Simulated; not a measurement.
**Si: stationary points along a deformation path**

Level of theory: DFT LDA, scalar-relativistic, plane waves, PAW. Cutoff 420 eV, Γ-centred 26×26×26 k-points, Gaussian smearing of 0.15 eV. No spin polarisation. Energies are free energies at this smearing, counted from the undisturbed cell; pressure is positive in compression.

Zero of the scan (as given, not relaxed at this level; it stands at -0.3 GPa; this form isn't the usual structure):

```yaml
crystal:
  lattice:
    - [-1.62691, 1.62691, 1.32033]
    - [1.62691, -1.62691, 1.32033]
    - [1.62691, 1.62691, -1.32033]
  atoms:
    - { symbol: Si, position: [0.00000, 0.00000, 0.00000] }
```

At fixed volume and fractional coordinates, lengths along (0.000, 0.000, 1.000) are scaled against those across it; ρ is that ratio over its starting value. V = 13.979 Å³/atom. Δσ is the stress along the axis less the mean stress across it (compression positive).

```csv
ρ,ΔE (meV/atom),Δσ (GPa),space group
0.800,143.7,31.45,I4/mmm
0.850,58.3,17.64,I4/mmm
0.920,8.8,5.39,I4/mmm
0.960,0.5,1.82,I4/mmm
1.000,0.0,-1.14,I4/mmm
1.050,6.0,-3.10,I4/mmm
1.100,16.2,-4.53,I4/mmm
1.200,38.2,-2.65,I4/mmm
1.300,36.0,2.03,I4/mmm
```

**Question.** How does the stress give the slope of the energy, and where is the energy stationary?

**Answer.** Along the path d ln(length) is 2/3 d ln ρ on the axis and −1/3 d ln ρ across it, so dE/d ln ρ = −(2/3) V Δσ: the energy falls with ρ where Δσ is positive. Δσ vanishes or changes sign between ρ = 0.960 and 1.000, a minimum (near 0.98 by linear interpolation); between ρ = 1.200 and 1.300, a maximum (near 1.26 by linear interpolation). Pairs of stationary points between two samples would go unseen, and could change a minimum read from distant neighbours into a maximum.

**Question.** Integrate that slope from ρ = 1 to 1.200 by the trapezoid rule.

**Answer.** With V/N in Å³ and 1 eV/Å³ = 160.2 GPa the slopes at ρ = 1.000, 1.050, 1.100, 1.200 are 66, 180, 264, 154 meV/atom per unit of ln ρ. The steps add 6.0 + 10.3 + 18.2 = 34.5 meV/atom, against 38.2 from the energies; the trapezoid rule misses the curvature of the slope within each step.

In a metal these slopes depend on the k mesh and the smearing.

Timing: 9 of the runs behind this (LDA single point) needed 7.7 to 18 s of wall time each (median 13 s), on one thread of Intel Xeon at 2.7 GHz. Launch command: `dft run input.yaml --threads 1 --pin off --max-ram 2560MiB --backend cpu --events-out ev --progress --plain --runs-dir out`. The hosts were shared, and the program was a development build.
